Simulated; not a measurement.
**AlP (F-43m), an elastic constant from a strain scan**

All numbers below come from DFT PBE, scalar-relativistic, plane waves, PAW. Settings: plane waves to 420 eV, k-mesh 8×8×8 (Γ-centred), Gaussian smearing 0.05 eV. No spin polarisation. Energies are free energies at this smearing, counted from the undisturbed cell; pressure is positive in compression.

Zero of the scan (relaxed at this level):

```yaml
crystal:
  lattice:
    - [0.00000, 2.75340, 2.75340]
    - [2.75340, 0.00000, 2.75340]
    - [2.75340, 2.75340, 0.00000]
  atoms:
    - { symbol: Al, position: [0.00000, 0.00000, 0.00000] }
    - { symbol: P, position: [0.75000, 0.75000, 0.75000] }
```

The cell is strained by ε times the Voigt pattern (0, 0, 0, 0, 0, 1) (xx, yy, zz, yz, xz, xy; engineering shear) with fractional coordinates fixed. The cell holds 2 atoms in V0 = 41.75 Å³. The stress column is τ = (1/V0) dE/dε, got from the stress tensor σ (compression positive) at each point as −det(1 + εP) σ : P(1 + εP)⁻¹, with P the pattern as a tensor.

```
      ε  ΔE (meV/atom)  τ (GPa)
-0.0875         42.140   -7.440
-0.0750         30.910   -6.356
-0.0625         21.435   -5.281
-0.0500         13.702   -4.215
-0.0375          7.703   -3.156
-0.0250          3.421   -2.101
-0.0125          0.856   -1.050
 0.0000          0.000    0.000
 0.0125          0.856    1.050
 0.0250          3.421    2.101
 0.0375          7.703    3.156
 0.0500         13.702    4.215
 0.0625         21.435    5.281
 0.0750         30.910    6.356
 0.0875         42.140    7.440
 0.1000              ?        ?
```

Problem. Which combination of elastic constants does this scan measure, and how large is it?

Solution. For small ε, τ = τ0 + Kε with K = pᵀCp, which for this pattern is C44 in the cubic axes. The parabola through τ at ε = -0.0125, 0 and 0.0125 has slope K = 84 GPa at zero. The energies per cell, E = NΔE, of the same two points give K = 2[E(ε₊)/ε₊ − E(ε₋)/ε₋]/[(ε₊ − ε₋)V0] = 84 GPa, in agreement. These are clamped-ion values.

Problem. Predict the withheld row at ε = 0.1000 from the harmonic law, and compare.

Solution. ΔE = V0(τ0 ε + Kε²/2)/N = 54.704 meV/atom and τ = 8.40 GPa. The calculation gives 55.150 meV/atom and 8.54 GPa, a miss of 0.8 % of the harmonic energy, so the harmonic law still holds here.

Forces appear on the atoms along this scan, and letting them relax would lower the energy and soften the response.

Cost: 9 runs of about 0.43 core-minutes in all, on Arm Neoverse V2 (shared hosts).